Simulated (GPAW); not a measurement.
Runs of GPAW 26.7.0 on BP. The structure is cubic, space group F-43m (No. 216). Conventional cell: a = 4.538 Å, b = 4.538 Å, c = 4.538 Å, α = 90.00°, β = 90.00°, γ = 90.00°. Around P (site symmetry -43m) lie 4 B at 1.97 Å. Around B (site symmetry -43m) lie 4 P at 1.97 Å. 

```csv
task,level,potentials or basis,cell,optimizer,fmax,max steps,convergence,eigensolver,gap on the mesh (eV),pressure (GPa),relaxed volume (Å³/atom)
relaxation of cell and atoms,RPBE+D3(BJ),"the program's PAW data sets (release 1.2.1) made for this functional, pw",relaxed,LBFGS,0.02 eV/Å,100,density=1e-05 forces=0.0001,-,1.12,-0.1,(b)
relaxation of cell and atoms,PBEsol+D4,"PAW data sets generated in the run's folder for this functional, pw",relaxed,BFGS,0.05 eV/Å,40,density=1e-05 forces=0.0001,-,1.10,0.1,11.37
relaxation of cell and atoms,BLYP+D4,"PAW data sets generated in the run's folder for this functional, pw",relaxed to 5 GPa,LBFGS,0.02 eV/Å,60,density=1e-05 forces=0.0001,davidson,1.45,5.0,-
relaxation of cell and atoms,BLYP+D3(BJ),"PAW data sets generated in the run's folder for this functional, pw",relaxed,BFGS,0.02 eV/Å,40,density=1e-05 forces=0.0001,davidson,1.49,0.0,(a)
band structure,vdW-DF2,"GPAW PAW data sets (gpaw-data 1.2.1), pw",as given,-,-,-,-,-,1.65,-,-
```

Alike in all rows: no spin polarisation; k mesh 10 × 10 × 10; cutoff (eV) 800; smearing fermi-dirac 0.05 eV.

**Question.** Estimate the missing entries.

**Answer.** (a) 11.44; (b) 10.63.

Caveats: the real-space grid changes only in steps as the cell moves (some runs); the PAW data sets were made with another functional, which shifts forces and pressure a little (some runs).

A k mesh can miss the band edges.

Runs at the PBE level aren't shown here.

Wall times with 2 atoms in the input: vdW-DF2 band structure, 32 s; BLYP+D3(BJ) cell relaxation, 35 s; RPBE+D3(BJ) cell relaxation, 50 s; PBEsol+D4 cell relaxation, 80 s; BLYP+D4 cell relaxation, 1.7 min. They ran on one thread of Arm Neoverse V1. This isn't a like-for-like benchmark. The hosts were shared, so the times are rough.
